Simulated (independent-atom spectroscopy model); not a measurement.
NaAuF₄: X-ray fluorescence

Material: NaAuF₄, density 5.896 g/cm³ (from a cell in the Crystallography Open Database). Calculated with the Sherman equation for a thick sample under monochromatic light: primary fluorescence only, ideal detector. Only a fixed set of main lines is modelled (Kα, Kβ; from Sc Lℓ, Lη, Lα, Lβ1-4,6,15, Lγ1-3; from Gd Mα and Mβ, which are rough), and Siegbahn partners within 80 eV are merged at their weighted mean. Lines under 1 keV or 0.3 % are left out.

Conditions: 22.163 keV photons, incidence 60°, take-off 40° from the surface.

```
energy (keV)  assignment  relative intensity  depth (μm)
       2.121    Au Mα1,2                 1.9         1.1
       2.203       Au Mβ                 1.2         1.2
       8.494       Au Lℓ                 4.3         7.1
       9.628      Au Lα2                11.2         9.1
       9.713      Au Lα1               100.0         9.2
      10.309       Au Lη                 1.9          10
      11.160      Au Lβ6                 1.8          12
      11.205      Au Lβ4                 8.9          12
      11.443      Au Lβ1                83.9          12
      11.583   Au Lβ2,15                28.4          13
      11.610      Au Lβ3                10.8          13
      13.382      Au Lγ1                11.9         8.9
      13.709      Au Lγ2                 1.7         9.3
      13.807      Au Lγ3                 1.7         7.4
```

The depth is the 1/e sampling depth of each line in this geometry.

No peak is listed for Na, F: its lines are not excited, lie outside the range or fall under the cut.
